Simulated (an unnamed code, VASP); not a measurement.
One calculation of SnO2, two programs

Contents of INCAR:

```
SYSTEM = SnO2
PREC = Accurate ; ENCUT = 600
EDIFF = 1E-6 ; ISMEAR = 0
SIGMA = 0.1 ; LREAL = .FALSE.
LASPH = .TRUE. ; NELM = 100
ALGO = Fast ; ISIF = 3
LWAVE = .FALSE. ; LCHARG = .FALSE.
GGA = PE ; IVDW = 12
IBRION = 2 ; NSW = 80
EDIFFG = -0.05
```

The input KPOINTS:

```
regular mesh
0
G
  8 8 4
  0 0 0
```

File POSCAR:

```
SnO2
1.0
    2.5245981242     -1.4575950709     -0.0003974763
    2.5245981242      1.4575950709     -0.0003974763
   -1.6653302885      0.0000000000      4.6432031748
Sn O
1 2
Direct
    0.0000000000      0.0000000000      0.0000000000
    0.7359720342      0.7359720342      0.2101184395
    0.2640279658      0.2640279658      0.7898815605
```

Input for the unnamed code:

```yaml
crystal:
  lattice:
    - [2.5245981242, -1.4575950709, -0.0003974763]
    - [2.5245981242, 1.4575950709, -0.0003974763]
    - [-1.6653302885, 0.0, 4.6432031748]
  atoms:
    - { symbol: Sn, position: [0.0, 0.0, 0.0] }
    - { symbol: O, position: [0.7359720342, 0.7359720342, 0.2101184395] }
    - { symbol: O, position: [0.2640279658, 0.2640279658, 0.7898815605] }
basis:
  ecutwfc: 420
kpoints:
  mp_grid: { grid: [8, 8, 4] }
hamiltonian:
  xc: pbe
  dispersion: d3bj
scf:
  occupations: { method: gaussian, width: 0.1 }
output:
  forces: true
  stress: true
  eigenvalues: true
relax:
  adjacent_minimum: "off"
  f_tol: 0.05
  max_steps: 60
  cell: { stress_tol: 0.5 }
```

Alike in both runs: task relaxation of cell and atoms; functional PBE; dispersion D3(BJ); k mesh 8 × 8 × 4; occupations gaussian, width 0.1 eV; no spin polarisation.

|  | VASP | unnamed code |
| --- | --- | --- |
| version | VASP 6.6.1 | unnamed code |
| potentials or method | VASP PAW PBE potentials, release 64 (Sn_d, O) | scalar-relativistic, plane waves, PAW |
| plane-wave cutoff (eV) | 600 | 420 |
| valence electrons in the cell | 26 | 26 |

The unnamed code gave:

- gap on the k mesh at the Fermi level, each at its own relaxed structure (eV): 1.57
- relaxed volume (Å³/atom): 12.99
- relaxed cell length with the largest relative difference (Å): 4.684
- energy change over the relaxation (meV/atom): -564

Task: Which values does VASP return?

Result: gap on the k mesh at the Fermi level, each at its own relaxed structure (eV): 1.49; relaxed volume (Å³/atom): 12.99; relaxed cell length with the largest relative difference (Å): 4.665; energy change over the relaxation (meV/atom): -584.

Caveats: spin-orbit coupling is left out, which moves the levels of the heavy elements. Zero-point motion and thermal expansion aren't in these numbers.

Time and hardware:

|  | unnamed code | VASP |
| --- | --- | --- |
| wall time | 37 s | not given |
| run on | 1 thread | 1 core |
| processor | not recorded | Intel Xeon Platinum 8375C (Ice Lake) |
| launch command | `dft run input.yaml --threads 1 --pin off --max-ram 1331MiB --backend cpu --events-out ev --progress --plain --runs-dir out` | `mpirun -np 1 vasp_std > vasp.out` |

Each time is that of a single run on a shared host, so it is rough. The unnamed code's time covers its whole relaxation, of 11 steps. The unnamed code was a development build.
